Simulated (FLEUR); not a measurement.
# SrNbO3 (Pm-3m) in FLEUR: band structure with r2SCAN

Aim: the band structure of SrNbO3 with r2SCAN.

Everything below comes from runs of FLEUR MaX-R8.1 (later development tree). Logs are shortened: lines on timing, memory, paths and dates and some standing lists are left out, and cuts for length are marked.

### 1 The structure

The structure is cubic, space group Pm-3m (No. 221). The conventional cell has a = 4.070 Å, b = 4.070 Å, c = 4.070 Å, α = 90.00°, β = 90.00°, γ = 90.00°. Nb (site symmetry m-3m) is surrounded by 6 O at 2.03 Å. Around Sr (site symmetry m-3m) lie 12 O at 2.88 Å. Around O (site symmetry 4/mmm) lie 2 Nb at 2.03 Å.

The cell comes from a database or a generator and needn't be the stable form of this composition.

### 2 Band structure, r2SCAN

Contents of inp.xml:

```xml
<?xml version="1.0" encoding="UTF-8" standalone="no"?>
<fleurInput fleurInputVersion="0.39">
   <comment>
      SrNbO3                                                                                              
   </comment>
   <calculationSetup>
      <cutoffs Kmax="5.14" Gmax="15.9" GmaxXC="15.9" numbands="0"/>
      <scfLoop itmax="80" minDistance="0.0001" maxIterBroyd="30" imix="Anderson" alpha="0.05" precondParam="0.0" spinf="2.0" sdNocoIR="T"/>
      <coreElectrons ctail="F" frcor="F" kcrel="0" coretail_lmax="0"/>
      <xcFunctional name="LibXC" relativisticCorrections="F">
         <LibXCName exchange="mgga_x_r2scan" correlation="mgga_c_r2scan"/>
         <AuxGGA exchange="117" correlation="130"/>
      </xcFunctional>
      <magnetism jspins="1"/>
      <soc l_soc="F" theta="0.0" phi="0.0" spav="F"/>
      <expertModes spex="0" secvar="F"/>
      <geometryOptimization l_f="F" forcealpha="1.0" forcemix="BFGS" epsdisp="0.00001" epsforce="0.00001"/>
      <ldaU l_linMix="F" mixParam="0.05" spinf="1.0"/>
   </calculationSetup>
   <cell>
      <bzIntegration valenceElectrons="41.0" mode="hist" fermiSmearingEnergy="0.00183747">
         <kPointListSelection listName="default-1"/>
         <!-- k-points included here -->
         <xi:include xmlns:xi="http://www.w3.org/2001/XInclude" href="kpts.xml"> </xi:include>
      </bzIntegration>
[... 55 lines left out ...]
      </species>
   </atomSpecies>
   <atomGroups>
      <atomGroup species="Niobium (Nb)">
         <relPos label="                   1">.0000000000 .0000000000 .0000000000</relPos>
         <force calculate="T" relaxXYZ="TTT"/>
      </atomGroup>
      <atomGroup species="Strontium (Sr)">
         <relPos label="                   2">1.000/2.000 1.000/2.000 1.000/2.000</relPos>
         <force calculate="T" relaxXYZ="TTT"/>
      </atomGroup>
      <atomGroup species="Oxygen (O)">
         <relPos label="                   3">1.000/2.000 .0000000000 .0000000000</relPos>
         <relPos label="                   4">.0000000000 .0000000000 1.000/2.000</relPos>
         <relPos label="                   5">.0000000000 1.000/2.000 .0000000000</relPos>
         <force calculate="T" relaxXYZ="TTT"/>
      </atomGroup>
   </atomGroups>
   <output dos="F" band="F" slice="F">
      <checks vchk="F" cdinf="F"/>
      <bandDOS minEnergy="-.5*Htr" maxEnergy="0.5*Htr" sigma="0.015" storeEVData="T"/>
      <vacuumDOS vacdos="F" integ="F" star="F" nstars="0" locx1="0.0" locy1="0.0" locx2="0.0" locy2="0.0" nstm="0" tworkf="0.0"/>
      <unfoldingBand unfoldBand="F" supercellX="1" supercellY="1" supercellZ="1"/>
      <plotting iplot="0" polar="F">
         <plot TwoD="T" vec1="  1.0  0.0  0.0" vec2="  0.0  1.0  0.0" vec3="  0.0  0.0  1.0" zero="  0.0  0.0  0.0" file="plot"/>
      </plotting>
      <chargeDensitySlicing numkpt="0" minEigenval="0.0" maxEigenval="0.0" nnne="0" pallst="F"/>
      <specialOutput eonly="F"/>
      <moessbauerParams electricFieldGradient="T" isomerShift="T" coreHyperfine="T" valenceHyperfine="T"/>
      <magneticCircularDichroism mcd="F" energyLo="-10.0" energyUp="0.0"/>
   </output>
  <!-- We include the file relax.xml here to enable relaxations (see documentation) -->
  <xi:include xmlns:xi="http://www.w3.org/2001/XInclude" href="relax.xml"> <xi:fallback/> </xi:include>
</fleurInput>
```

Contents of crystal.txt:

```
SrNbO3
&input cartesian=F /
4.0696897567  0.0000000000  0.0000000000
0.0000000000  4.0696897567  0.0000000000
0.0000000000  0.0000000000  4.0696897567
1.8897261246
1.0 1.0 1.0

5
41 0.0000000000  0.0000000000  0.0000000000
38 0.5000000000  0.5000000000  0.5000000000
8 0.5000000000  0.0000000000  0.0000000000
8 0.0000000000  0.0000000000  0.5000000000
8 0.0000000000  0.5000000000  0.0000000000

&kpt div1=7 div2=7 div3=7 gamma=T /
```

Contents of inp.xml (bands):

```
<?xml version="1.0" encoding="UTF-8" standalone="no"?>
<fleurInput fleurInputVersion="0.39">
   <comment>
      SrNbO3                                                                                              
   </comment>
   <calculationSetup>
      <cutoffs Kmax="5.14" Gmax="15.9" GmaxXC="15.9" numbands="0"/>
      <scfLoop itmax="80" minDistance="0.0001" maxIterBroyd="30" imix="Anderson" alpha="0.05" precondParam="0.0" spinf="2.0" sdNocoIR="T"/>
      <coreElectrons ctail="F" frcor="F" kcrel="0" coretail_lmax="0"/>
      <xcFunctional name="LibXC" relativisticCorrections="F">
         <LibXCName exchange="mgga_x_r2scan" correlation="mgga_c_r2scan"/>
         <AuxGGA exchange="117" correlation="130"/>
      </xcFunctional>
      <magnetism jspins="1"/>
      <soc l_soc="F" theta="0.0" phi="0.0" spav="F"/>
      <expertModes spex="0" secvar="F"/>
      <geometryOptimization l_f="F" forcealpha="1.0" forcemix="BFGS" epsdisp="0.00001" epsforce="0.00001"/>
      <ldaU l_linMix="F" mixParam="0.05" spinf="1.0"/>
   </calculationSetup>
   <cell>
      <bzIntegration valenceElectrons="41.0" mode="hist" fermiSmearingEnergy="0.00183747">
         <kPointListSelection listName="path-1"/>
         <!-- k-points included here -->
         <xi:include xmlns:xi="http://www.w3.org/2001/XInclude" href="kpts.xml"> </xi:include>
      </bzIntegration>
[... 54 lines left out ...]
         <lo type="SCLO" l="2" n="3" eDeriv="2"/>
      </species>
   </atomSpecies>
   <atomGroups>
      <atomGroup species="Niobium (Nb)">
         <relPos label="                   1">.0000000000 .0000000000 .0000000000</relPos>
         <force calculate="T" relaxXYZ="TTT"/>
      </atomGroup>
      <atomGroup species="Strontium (Sr)">
         <relPos label="                   2">1.000/2.000 1.000/2.000 1.000/2.000</relPos>
         <force calculate="T" relaxXYZ="TTT"/>
      </atomGroup>
      <atomGroup species="Oxygen (O)">
         <relPos label="                   3">1.000/2.000 .0000000000 .0000000000</relPos>
         <relPos label="                   4">.0000000000 .0000000000 1.000/2.000</relPos>
         <relPos label="                   5">.0000000000 1.000/2.000 .0000000000</relPos>
         <force calculate="T" relaxXYZ="TTT"/>
      </atomGroup>
   </atomGroups>
   <output dos="F" band="T" slice="F">
      <checks vchk="F" cdinf="F"/>
      <bandDOS minEnergy="-.5*Htr" maxEnergy="0.5*Htr" sigma="0.015" storeEVData="T"/>
      <vacuumDOS vacdos="F" integ="F" star="F" nstars="0" locx1="0.0" locy1="0.0" locx2="0.0" locy2="0.0" nstm="0" tworkf="0.0"/>
      <unfoldingBand unfoldBand="F" supercellX="1" supercellY="1" supercellZ="1"/>
      <plotting iplot="0" polar="F">
         <plot TwoD="T" vec1="  1.0  0.0  0.0" vec2="  0.0  1.0  0.0" vec3="  0.0  0.0  1.0" zero="  0.0  0.0  0.0" file="plot"/>
      </plotting>
      <chargeDensitySlicing numkpt="0" minEigenval="0.0" maxEigenval="0.0" nnne="0" pallst="F"/>
      <specialOutput eonly="F"/>
      <moessbauerParams electricFieldGradient="T" isomerShift="T" coreHyperfine="T" valenceHyperfine="T"/>
      <magneticCircularDichroism mcd="F" energyLo="-10.0" energyUp="0.0"/>
   </output>
  <!-- We include the file relax.xml here to enable relaxations (see documentation) -->
  <xi:include xmlns:xi="http://www.w3.org/2001/XInclude" href="relax.xml"> <xi:fallback/> </xi:include>
</fleurInput>
```

Potentials or basis: all-electron, FLAPW.

On the command line:

```
> inpgen -f crystal.txt -profile fastHighL
> # inp.xml edited to the form shown
> fleur_MPI
> fleur_MPI   # second run, on inp.xml (bands)
```

Log:

```text
Welcome to FLEUR        (www.flapw.de)
      MaX-Release 8.1          (www.max-centre.eu)
 func_ids         498         497         498         497
 MetaGGA potential functional detected - V_tau will be computed
 Auxiliary Potential for radial basis: exchange=         117  correlation=         130
The functional 'Re-regularized SCAN exchange by Furness et al' is an exchange functional, it belongs to the 'MGGA' family and is defined in the reference(s):
[1] J. W. Furness, A. D. Kaplan, J. Ning, J. P. Perdew, and J. Sun.,  J. Phys. Chem. Lett. 11, 8208-8215 (2020)
[2] J. W. Furness, A. D. Kaplan, J. Ning, J. P. Perdew, and J. Sun.,  J. Phys. Chem. Lett. 11, 9248-9248 (2020)
The functional 'Re-regularized SCAN correlation by Furness et al' is a correlation functional, it belongs to the 'MGGA' family and is defined in the reference(s):
[1] J. W. Furness, A. D. Kaplan, J. Ning, J. P. Perdew, and J. Sun.,  J. Phys. Chem. Lett. 11, 8208-8215 (2020)
[2] J. W. Furness, A. D. Kaplan, J. Ning, J. P. Perdew, and J. Sun.,  J. Phys. Chem. Lett. 11, 9248-9248 (2020)
 Using same functional for VXC and EXC

 ========== k-point set info ==========
 Selected k-point list: default-1
 k-point list type: mesh
 7 x 7 x 7
 Number of k points: 20

 ------------Calculation Setup---------------------------
 Number of MPI-tasks      :            1
 Number of PE/node        :            1
 Number of OMP-threads    :            1
 Most efficient MPI parallelization for:
           1           2           4           5          10          20
 Additional eigenvalue parallelization possible
 Number of basis functions:         1229
 Approximate size of matrices (H+S) per k-point:         0.023 GB
 --------------------------------------------------------
The functional 'Hammer, Hansen, and Norskov' is an exchange functional, it belongs to the 'GGA' family and is defined in the reference(s):
[1] B. Hammer, L. B. Hansen, and J. K. Nørskov.,  Phys. Rev. B 59, 7413 (1999)
The functional 'Perdew, Burke & Ernzerhof' is a correlation functional, it belongs to the 'GGA' family and is defined in the reference(s):
[1] J. P. Perdew, K. Burke, and M. Ernzerhof.,  Phys. Rev. Lett. 77, 3865 (1996)
[2] J. P. Perdew, K. Burke, and M. Ernzerhof.,  Phys. Rev. Lett. 78, 1396 (1997)
 Using same functional for VXC and EXC
 Using auxiliary GGA potential for the first iteration of MetaGGA calculation.
 Reset of history
 Reset of history
 Iteration:     1   Distance:      34.42537619 me/bohr^3
The functional 'Hammer, Hansen, and Norskov' is an exchange functional, it belongs to the 'GGA' family and is defined in the reference(s):
[1] B. Hammer, L. B. Hansen, and J. K. Nørskov.,  Phys. Rev. B 59, 7413 (1999)
The functional 'Perdew, Burke & Ernzerhof' is a correlation functional, it belongs to the 'GGA' family and is defined in the reference(s):
[1] J. P. Perdew, K. Burke, and M. Ernzerhof.,  Phys. Rev. Lett. 77, 3865 (1996)
[2] J. P. Perdew, K. Burke, and M. Ernzerhof.,  Phys. Rev. Lett. 78, 1396 (1997)
 Using same functional for VXC and EXC
 Iteration:     2   Distance:      30.22051910 me/bohr^3
The functional 'Hammer, Hansen, and Norskov' is an exchange functional, it belongs to the 'GGA' family and is defined in the reference(s):
[1] B. Hammer, L. B. Hansen, and J. K. Nørskov.,  Phys. Rev. B 59, 7413 (1999)
The functional 'Perdew, Burke & Ernzerhof' is a correlation functional, it belongs to the 'GGA' family and is defined in the reference(s):
[1] J. P. Perdew, K. Burke, and M. Ernzerhof.,  Phys. Rev. Lett. 77, 3865 (1996)
[2] J. P. Perdew, K. Burke, and M. Ernzerhof.,  Phys. Rev. Lett. 78, 1396 (1997)
 Using same functional for VXC and EXC
 Iteration:     3   Distance:      26.74636125 me/bohr^3
The functional 'Hammer, Hansen, and Norskov' is an exchange functional, it belongs to the 'GGA' family and is defined in the reference(s):
[1] B. Hammer, L. B. Hansen, and J. K. Nørskov.,  Phys. Rev. B 59, 7413 (1999)
The functional 'Perdew, Burke & Ernzerhof' is a correlation functional, it belongs to the 'GGA' family and is defined in the reference(s):
[1] J. P. Perdew, K. Burke, and M. Ernzerhof.,  Phys. Rev. Lett. 77, 3865 (1996)
[2] J. P. Perdew, K. Burke, and M. Ernzerhof.,  Phys. Rev. Lett. 78, 1396 (1997)
 Using same functional for VXC and EXC
 Iteration:     4   Distance:      13.97434882 me/bohr^3
The functional 'Hammer, Hansen, and Norskov' is an exchange functional, it belongs to the 'GGA' family and is defined in the reference(s):
[1] B. Hammer, L. B. Hansen, and J. K. Nørskov.,  Phys. Rev. B 59, 7413 (1999)
The functional 'Perdew, Burke & Ernzerhof' is a correlation functional, it belongs to the 'GGA' family and is defined in the reference(s):
[1] J. P. Perdew, K. Burke, and M. Ernzerhof.,  Phys. Rev. Lett. 77, 3865 (1996)
[2] J. P. Perdew, K. Burke, and M. Ernzerhof.,  Phys. Rev. Lett. 78, 1396 (1997)
 Using same functional for VXC and EXC
 Iteration:     5   Distance:      13.31928740 me/bohr^3
The functional 'Hammer, Hansen, and Norskov' is an exchange functional, it belongs to the 'GGA' family and is defined in the reference(s):
[1] B. Hammer, L. B. Hansen, and J. K. Nørskov.,  Phys. Rev. B 59, 7413 (1999)
The functional 'Perdew, Burke & Ernzerhof' is a correlation functional, it belongs to the 'GGA' family and is defined in the reference(s):
[1] J. P. Perdew, K. Burke, and M. Ernzerhof.,  Phys. Rev. Lett. 77, 3865 (1996)
[2] J. P. Perdew, K. Burke, and M. Ernzerhof.,  Phys. Rev. Lett. 78, 1396 (1997)
 Using same functional for VXC and EXC
 Iteration:     6   Distance:       1.63499641 me/bohr^3
The functional 'Hammer, Hansen, and Norskov' is an exchange functional, it belongs to the 'GGA' family and is defined in the reference(s):
[1] B. Hammer, L. B. Hansen, and J. K. Nørskov.,  Phys. Rev. B 59, 7413 (1999)
The functional 'Perdew, Burke & Ernzerhof' is a correlation functional, it belongs to the 'GGA' family and is defined in the reference(s):
[1] J. P. Perdew, K. Burke, and M. Ernzerhof.,  Phys. Rev. Lett. 77, 3865 (1996)
[2] J. P. Perdew, K. Burke, and M. Ernzerhof.,  Phys. Rev. Lett. 78, 1396 (1997)
 Using same functional for VXC and EXC
[... 47 lines left out ...]
[2] J. P. Perdew, K. Burke, and M. Ernzerhof.,  Phys. Rev. Lett. 78, 1396 (1997)
 Using same functional for VXC and EXC
 Iteration:    14   Distance:       0.00435332 me/bohr^3
The functional 'Hammer, Hansen, and Norskov' is an exchange functional, it belongs to the 'GGA' family and is defined in the reference(s):
[1] B. Hammer, L. B. Hansen, and J. K. Nørskov.,  Phys. Rev. B 59, 7413 (1999)
The functional 'Perdew, Burke & Ernzerhof' is a correlation functional, it belongs to the 'GGA' family and is defined in the reference(s):
[1] J. P. Perdew, K. Burke, and M. Ernzerhof.,  Phys. Rev. Lett. 77, 3865 (1996)
[2] J. P. Perdew, K. Burke, and M. Ernzerhof.,  Phys. Rev. Lett. 78, 1396 (1997)
 Using same functional for VXC and EXC
 Iteration:    15   Distance:       0.00104817 me/bohr^3
The functional 'Hammer, Hansen, and Norskov' is an exchange functional, it belongs to the 'GGA' family and is defined in the reference(s):
[1] B. Hammer, L. B. Hansen, and J. K. Nørskov.,  Phys. Rev. B 59, 7413 (1999)
The functional 'Perdew, Burke & Ernzerhof' is a correlation functional, it belongs to the 'GGA' family and is defined in the reference(s):
[1] J. P. Perdew, K. Burke, and M. Ernzerhof.,  Phys. Rev. Lett. 77, 3865 (1996)
[2] J. P. Perdew, K. Burke, and M. Ernzerhof.,  Phys. Rev. Lett. 78, 1396 (1997)
 Using same functional for VXC and EXC
 Iteration:    16   Distance:       0.00102804 me/bohr^3
The functional 'Hammer, Hansen, and Norskov' is an exchange functional, it belongs to the 'GGA' family and is defined in the reference(s):
[1] B. Hammer, L. B. Hansen, and J. K. Nørskov.,  Phys. Rev. B 59, 7413 (1999)
The functional 'Perdew, Burke & Ernzerhof' is a correlation functional, it belongs to the 'GGA' family and is defined in the reference(s):
[1] J. P. Perdew, K. Burke, and M. Ernzerhof.,  Phys. Rev. Lett. 77, 3865 (1996)
[2] J. P. Perdew, K. Burke, and M. Ernzerhof.,  Phys. Rev. Lett. 78, 1396 (1997)
 Using same functional for VXC and EXC
 Iteration:    17   Distance:       0.00033707 me/bohr^3
The functional 'Hammer, Hansen, and Norskov' is an exchange functional, it belongs to the 'GGA' family and is defined in the reference(s):
[1] B. Hammer, L. B. Hansen, and J. K. Nørskov.,  Phys. Rev. B 59, 7413 (1999)
The functional 'Perdew, Burke & Ernzerhof' is a correlation functional, it belongs to the 'GGA' family and is defined in the reference(s):
[1] J. P. Perdew, K. Burke, and M. Ernzerhof.,  Phys. Rev. Lett. 77, 3865 (1996)
[2] J. P. Perdew, K. Burke, and M. Ernzerhof.,  Phys. Rev. Lett. 78, 1396 (1997)
 Using same functional for VXC and EXC
 Iteration:    18   Distance:       0.00005970 me/bohr^3

 ********************************************************************
 Run finished successfully
 Stop message:
   all done
 ********************************************************************
```

Run time: 5 min. Hardware: 1 thread of Arm Neoverse V2, shared host; peak memory 0.12 GiB.

What came out:

```
Free energy                                           : -196655.6271 eV
Band gap along the path                               : none (metal or under the smearing width)
Valence electrons inside the program's atomic spheres : Nb 9.87; Sr 7.94; O 4.53 (radii Nb 2.16, Sr 2.62, O 1.4 bohr)
```

Levels at the corners of the path, in eV from the Fermi level:
| point | band 17 | band 18 | band 19 | band 20 | band 21 | band 22 | band 23 | band 24 |
| --- | --- | --- | --- | --- | --- | --- | --- | --- |
| Γ | -4.97 | -4.33 | -4.33 | -4.33 | -1.05 | -1.05 | -1.05 | 2.02 |
| X | -6.04 | -5.59 | -4.54 | -4.54 | -0.79 | 1.44 | 1.44 | 2.95 |
| M | -5.36 | -5.36 | -5.06 | -3.95 | 1.48 | 1.48 | 2.37 | 3.55 |
| Γ | -4.97 | -4.33 | -4.33 | -4.33 | -1.05 | -1.05 | -1.05 | 2.02 |
| R | -7.59 | -3.88 | -3.88 | -3.88 | 2.67 | 2.67 | 2.67 | 3.30 |
| X | -6.04 | -5.59 | -4.54 | -4.54 | -0.79 | 1.44 | 1.44 | 2.95 |
| M | -5.36 | -5.36 | -5.06 | -3.95 | 1.48 | 1.48 | 2.37 | 3.55 |
| R | -7.59 | -3.88 | -3.88 | -3.88 | 2.67 | 2.67 | 2.67 | 3.30 |

Core levels (eV from the Fermi level):
```
atom                                                                                                                             levels
1 Nb  1s1/2 -18799.9, 2s1/2 -2628.4, 2p1/2 -2411.5, 2p3/2 -2315.8, 3s1/2 -437.7, 3p1/2 -356.1, 3p3/2 -340.6, 3d3/2 -196.7, 3d5/2 -193.9
2 Sr  1s1/2 -15928.0, 2s1/2 -2152.7, 2p1/2 -1958.3, 2p3/2 -1889.9, 3s1/2 -329.4, 3p1/2 -258.9, 3p3/2 -248.4, 3d3/2 -124.7, 3d5/2 -122.9
 3 O                                                                                                                       1s1/2 -507.6
 4 O                                                                                                                       1s1/2 -507.6
 5 O                                                                                                                       1s1/2 -507.6
```

Caveat: the meta-GGA is that of a development version, with a GGA for the radial functions and cores and without core tails; an odd number of electrons without spin polarisation forces a metal; a magnetic or distorted state may lie lower.
